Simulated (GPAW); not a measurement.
# LiO (Pm-3m) in GPAW: single point with PBE

Aim: the single point of LiO with PBE.

Program: GPAW 26.7.0. These are calculated values, not measurements. Logs are shortened: lines on timing, memory, paths and dates and some standing lists are left out, and cuts for length are marked. The log counts tension as positive stress, the text compression.

## 1. The crystal as given

The structure is cubic, space group Pm-3m (No. 221). Conventional cell: a = 2.538 Å, b = 2.538 Å, c = 2.538 Å, α = 90.00°, β = 90.00°, γ = 90.00°. O (site symmetry m-3m) has 8 Li at 2.20 Å as nearest neighbours. Li (site symmetry m-3m) is surrounded by 8 O at 2.20 Å.

The cell comes from a database or a generator and needn't be the stable form of this composition.

## 2. Single point, PBE

The input, run.py:

```python
from ase.dft.bandgap import bandgap
from ase.io import read, write
from ase.units import GPa
from gpaw import GPAW, PW

atoms = read('LiO.xyz')

calc = GPAW(mode=PW(600),
            xc='PBE',
            kpts={'size': (8, 8, 8), 'gamma': True},
            occupations={'name': 'fermi-dirac', 'width': 0.05},
            nbands=11,
            maxiter=120,
            txt='gpaw.txt')
atoms.calc = calc
energy = atoms.get_potential_energy()
forces = atoms.get_forces()
stress = atoms.get_stress()
calc.write('gs.gpw')
write('result.traj', atoms)
print(f'Energy: {energy:.6f} eV')
print('Forces (eV/A):')
print(forces.round(4))
print('Stress (GPa):', (stress / GPa).round(3))
print('Fermi level:', round(calc.get_fermi_level(), 4), 'eV')
print(f'Gap: {bandgap(calc)[0]:.4f} eV, direct: {bandgap(calc, direct=True)[0]:.4f} eV')
```

The input, LiO.xyz:

```xyz
2
Lattice="2.5381210000 0.0000000000 0.0000000000 0.0000000000 2.5381210000 0.0000000000 0.0000000000 0.0000000000 2.5381210000" Properties=species:S:1:pos:R:3 pbc="T T T"
O      0.0000000000      0.0000000000      0.0000000000
Li     1.2690605000      1.2690605000      1.2690605000
```

Potentials or basis: GPAW PAW data sets (gpaw-data 1.2.1), pw.

Command:

```console
$ OMP_NUM_THREADS=1 python run.py
```

gpaw.txt:

```text
__  _  _
 | _ |_)|_||  |
 |__||  | ||/\| - 26.7.0

Input parameters:
  mode=PW(ecut=600.0),
  kpts=MonkhorstPack(size=(8, 8, 8), gamma=True),
  maxiter=120,
  nbands=11,
  occupations=Occupations(name='fermi-dirac', width=0.05),
  xc=XC(name='PBE')

Diagonalizing LCAO Hamiltonian
Converting LCAO to pw mode
   .-----.
  /|     |
 * |     |
 | .-Li--.
 |/     /
 O-----*

Atoms  # Å, Bohr magnetons
|   | symbol |        x |        y |        z |    initial magnetic moments |
|---|--------|----------|----------|----------|-----------------------------|
| 0 |      O | 0.000000 | 0.000000 | 0.000000 | ( 0.0000,  0.0000,  0.0000) |
| 1 |     Li | 1.269060 | 1.269060 | 1.269060 | ( 0.0000,  0.0000,  0.0000) |

Unit cell  # Å
| periodic |        x |        y |        z |  lengths |    angles |
|----------|----------|----------|----------|----------|-----------|
|      yes | 2.538121 | 0.000000 | 0.000000 | 2.538121 | 90.000000 |
|      yes | 0.000000 | 2.538121 | 0.000000 | 2.538121 | 90.000000 |
|      yes | 0.000000 | 0.000000 | 2.538121 | 2.538121 | 90.000000 |

Number of symmetries: 48
Symmetry operations  # r_c * U_cc + t_c -> r_c
|    | kind |            matrix            |
|----|------|------------------------------|
|  0 |  E   |  1, 0, 0,  0, 1, 0,  0, 0, 1 |
|  1 |  σ   |  1, 0, 0,  0, 1, 0,  0, 0,-1 |
|  2 |  σ   |  1, 0, 0,  0, 0, 1,  0, 1, 0 |
|  3 |  C4  |  1, 0, 0,  0, 0, 1,  0,-1, 0 |
|  4 |  C4  |  1, 0, 0,  0, 0,-1,  0, 1, 0 |
|  5 |  σ   |  1, 0, 0,  0, 0,-1,  0,-1, 0 |
|  6 |  σ   |  1, 0, 0,  0,-1, 0,  0, 0, 1 |
|  7 |  C2  |  1, 0, 0,  0,-1, 0,  0, 0,-1 |
|  8 |  σ   |  0, 1, 0,  1, 0, 0,  0, 0, 1 |
|  9 |  C2  |  0, 1, 0,  1, 0, 0,  0, 0,-1 |
| 10 |  C3  |  0, 1, 0,  0, 0, 1,  1, 0, 0 |
| 11 |  S6  |  0, 1, 0,  0, 0, 1, -1, 0, 0 |
| 12 |  S6  |  0, 1, 0,  0, 0,-1,  1, 0, 0 |
| 13 |  C3  |  0, 1, 0,  0, 0,-1, -1, 0, 0 |
| 14 |  C4  |  0, 1, 0, -1, 0, 0,  0, 0, 1 |
| 15 |  S4  |  0, 1, 0, -1, 0, 0,  0, 0,-1 |
| 16 |  C3  |  0, 0, 1,  1, 0, 0,  0, 1, 0 |
| 17 |  S6  |  0, 0, 1,  1, 0, 0,  0,-1, 0 |
| 18 |  σ   |  0, 0, 1,  0, 1, 0,  1, 0, 0 |
| 19 |  C4  |  0, 0, 1,  0, 1, 0, -1, 0, 0 |
| 20 |  C2  |  0, 0, 1,  0,-1, 0,  1, 0, 0 |
| 21 |  S4  |  0, 0, 1,  0,-1, 0, -1, 0, 0 |
| 22 |  S6  |  0, 0, 1, -1, 0, 0,  0, 1, 0 |
| 23 |  C3  |  0, 0, 1, -1, 0, 0,  0,-1, 0 |
| 24 |  S6  |  0, 0,-1,  1, 0, 0,  0, 1, 0 |
| 25 |  C3  |  0, 0,-1,  1, 0, 0,  0,-1, 0 |
| 26 |  C4  |  0, 0,-1,  0, 1, 0,  1, 0, 0 |
| 27 |  σ   |  0, 0,-1,  0, 1, 0, -1, 0, 0 |
| 28 |  S4  |  0, 0,-1,  0,-1, 0,  1, 0, 0 |
| 29 |  C2  |  0, 0,-1,  0,-1, 0, -1, 0, 0 |
| 30 |  C3  |  0, 0,-1, -1, 0, 0,  0, 1, 0 |
| 31 |  S6  |  0, 0,-1, -1, 0, 0,  0,-1, 0 |
| 32 |  C4  |  0,-1, 0,  1, 0, 0,  0, 0, 1 |
| 33 |  S4  |  0,-1, 0,  1, 0, 0,  0, 0,-1 |
| 34 |  S6  |  0,-1, 0,  0, 0, 1,  1, 0, 0 |
| 35 |  C3  |  0,-1, 0,  0, 0, 1, -1, 0, 0 |
| 36 |  C3  |  0,-1, 0,  0, 0,-1,  1, 0, 0 |
| 37 |  S6  |  0,-1, 0,  0, 0,-1, -1, 0, 0 |
| 38 |  σ   |  0,-1, 0, -1, 0, 0,  0, 0, 1 |
| 39 |  C2  |  0,-1, 0, -1, 0, 0,  0, 0,-1 |
| 40 |  σ   | -1, 0, 0,  0, 1, 0,  0, 0, 1 |
| 41 |  C2  | -1, 0, 0,  0, 1, 0,  0, 0,-1 |
| 42 |  C2  | -1, 0, 0,  0, 0, 1,  0, 1, 0 |
| 43 |  S4  | -1, 0, 0,  0, 0, 1,  0,-1, 0 |
| 44 |  S4  | -1, 0, 0,  0, 0,-1,  0, 1, 0 |
| 45 |  C2  | -1, 0, 0,  0, 0,-1,  0,-1, 0 |
| 46 |  C2  | -1, 0, 0,  0,-1, 0,  0, 0, 1 |
| 47 |  i   | -1, 0, 0,  0,-1, 0,  0, 0,-1 |

BZ-sampling:
  Number of BZ points: 512
  Number of IBZ points: 35

  Monkhorst-Pack size: [8, 8, 8]
  Monkhorst-Pack shift: [0.0625, 0.0625, 0.0625]

K-points  # in reciprocal-cell coordinates
|     |                                coordinates |     weight |
|-----|--------------------------------------------|------------|
|   0 | (  0.00000000,   0.00000000,   0.00000000) | 0.00195312 |
|   1 | (  0.12500000,   0.00000000,   0.00000000) | 0.01171875 |
|   2 | (  0.12500000,   0.12500000,   0.00000000) | 0.02343750 |
|   3 | (  0.12500000,   0.12500000,   0.12500000) | 0.01562500 |
|   4 | (  0.25000000,   0.00000000,   0.00000000) | 0.01171875 |
|   5 | (  0.25000000,   0.12500000,   0.00000000) | 0.04687500 |
|   6 | (  0.25000000,   0.12500000,   0.12500000) | 0.04687500 |
|   7 | (  0.25000000,   0.25000000,   0.00000000) | 0.02343750 |
|   8 | (  0.25000000,   0.25000000,   0.12500000) | 0.04687500 |
|   9 | (  0.25000000,   0.25000000,   0.25000000) | 0.01562500 |
| ... |                                            |            |
|  34 | (  0.50000000,   0.50000000,   0.50000000) | 0.00195312 |

Plane wave coefficients: 556
Cutoff: 600.0 eV

Spin-components: 1 (collinear spins)
Bands:           11
Projectors:      8
Spin-degeneracy: 2
Datatype:        complex128

Parallelization:
  kpt:    1
  domain: 1
  band:   1

Density:
  Valence electrons: 7.0
  Components: 1
  Grid points: [15 15 15]
  Charge: 0.0  # |e|

Potential:
  Grid points: [15 15 15]

species:
  O:
    name:    Oxygen
    Z:       8.0
    valence: 6
    core:    2
    charge:  0.0  # [|e|]
    compensation charges:
      type: gauss
      rc: 0.21  # [Å]
      lmax: 2
    cutoffs:
      filter: 1.17  # [Å]
      core: 0.83  # [Å]
    projectors
    | kind |    occ | energy [eV] | rcut [Å] |
    |------|--------|-------------|----------|
    |   2s |  2.000 |     -23.961 |    0.688 |
    |   2p |  4.000 |      -9.029 |    0.598 |
    |    s |        |       3.251 |    0.688 |
    |    p |        |      18.182 |    0.598 |
    |    d |        |       0.000 |    0.619 |

    Using partial waves for O as LCAO basis

  Li:
    name:    Lithium
    Z:       3.0
    valence: 1
    core:    2
    charge:  0.0  # [|e|]
    compensation charges:
      type: gauss
      rc: 0.33  # [Å]
      lmax: 2
    cutoffs:
      filter: 1.91  # [Å]
      core: 2.55  # [Å]
    projectors
    | kind |    occ | energy [eV] | rcut [Å] |
    |------|--------|-------------|----------|
    |   2s |  1.000 |      -2.874 |    1.058 |
    |   2p |  0.000 |      -1.090 |    1.058 |
    |    s |        |      24.337 |    1.058 |

    Using partial waves for Li as LCAO basis

Reference energy: -2243.640121  # eV

eigensolver:
  PPCG
  Converge bands: occupied
  niter=2

density mixing:
  MSR1-Mixer
  Pratt-step length: 0.05
  Maximum mixing coefficient: 0.75
  Old densities: 10
  SVD Regularization: 0.005
  Good broyden scale: 1.0
  Trust region scale: 1.0
  Backstep threshold: 4.0
  History deletion threshold: 6.0
  Fourier metric: weight=20.0, sigma=0.015

occupation numbers:
  Fermi-Dirac:
    width: 0.0500  # eV

poisson solver:
  ecut: 4800.0  # eV

xc functional:
  name: PBE with 2 nearest neighbor stencil

convergence criteria:
- Maximum [total energy] change in last 3 cyles: 0.0005 eV / valence electron
- Maximum integral of absolute [dens]ity change: 0.0001 electrons / valence electron
- Maximum integral of absolute [eigenst]ate change: 4e-08 eV^2 / valence electron
maximum number of iterations: 120

SCF iterations
|iter     | |      energy | eigst |  dens |
|---------|-|-------------|-------|-------|
|iter:   1| |   -8.947600 | -0.23 |       |
|iter:   2| |   -8.935202 | -3.19 | -1.27 |
|iter:   3| |   -8.892122 | -2.70 | -1.31 |
|iter:   4| |   -8.894096 | -4.14 | -1.74 |
|iter:   5| |   -8.894776c| -4.26 | -2.14 |
|iter:   6| |   -8.894776c| -7.08 | -3.35 |
|iter:   7| |   -8.894776c| -7.49c| -3.73 |
|iter:   8| |   -8.894776c| -8.47c| -5.06c|

Converged in 8 steps
Energy contributions relative to reference atoms: (reference = -2243.640121)

Energy contributions:
  Kinetic:           8.260882
  Coulomb:          -8.575157
  Zero:              0.154628
  External:          0.000000
  Xc:               -8.727278
  Entropy:          -0.015703
  Spinorbit:         0.000000
  ----------------------------
  Free energy:      -8.902628
  Extrapolated:     -8.894776

dipole moment: (-7.161552, -7.161552, -7.161552)  # |e|*Ang

Fermi level: 1.944
Eigenvalues  # (at kpt = [0.000, 0.000, 0.000])
| band index |      eig [eV] | occ [0-2] |
|------------|---------------|-----------|
|          0 |       -15.625 |     2.000 |
|          1 |         1.797 |     1.900 |
|          2 |         1.797 |     1.900 |
|          3 |         1.797 |     1.900 |
|          4 |        10.649 |     0.000 |
|          5 |        19.260 |     0.000 |
|          6 |        19.260 |     0.000 |
|          7 |        22.834 |     0.000 |
|          8 |        22.834 |     0.000 |
|          9 |        22.834 |     0.000 |
|         10 |        39.140 |     0.000 |

No gap
No difference between direct/indirect transitions

Forces  # eV/Ang
|       x |        y |       z |
|---------|----------|---------|
| 0.00000 | -0.00000 | 0.00000 |  # O    0
| 0.00000 |  0.00000 | 0.00000 |  # Li   1

Stress tensor  # eV/Ang^3
|        x |        y |        z |
|----------|----------|----------|
| 0.052722 | 0.000000 | 0.000000 |
| 0.000000 | 0.052722 | 0.000000 |
| 0.000000 | 0.000000 | 0.052722 |

# Writing to gs.gpw (mode='')
```

stdout:

```text
Energy: -8.894776 eV
Forces (eV/A):
[[ 0. -0.  0.]
 [ 0.  0.  0.]]
Stress (GPa): [8.447 8.447 8.447 0.    0.    0.   ]
Fermi level: 1.944 eV
Gap: 0.0000 eV, direct: 0.0000 eV
```

Wall time 10 s (1 thread of Intel Xeon Platinum 8259CL at 2.50GHz (Skylake/Cascade Lake), shared host); peak memory 0.13 GiB.

What came out:

```yaml
Free_energy: -8.9026 eV
Pressure: -8.4 GPa
Band_gap_on_the_k_mesh: none (metal or under the smearing width)
```

Caveat: the cutoff is short for stress and forces, so pressures can be off by a GPa or more; an odd number of electrons without spin polarisation forces a metal; a magnetic or distorted state may lie lower.
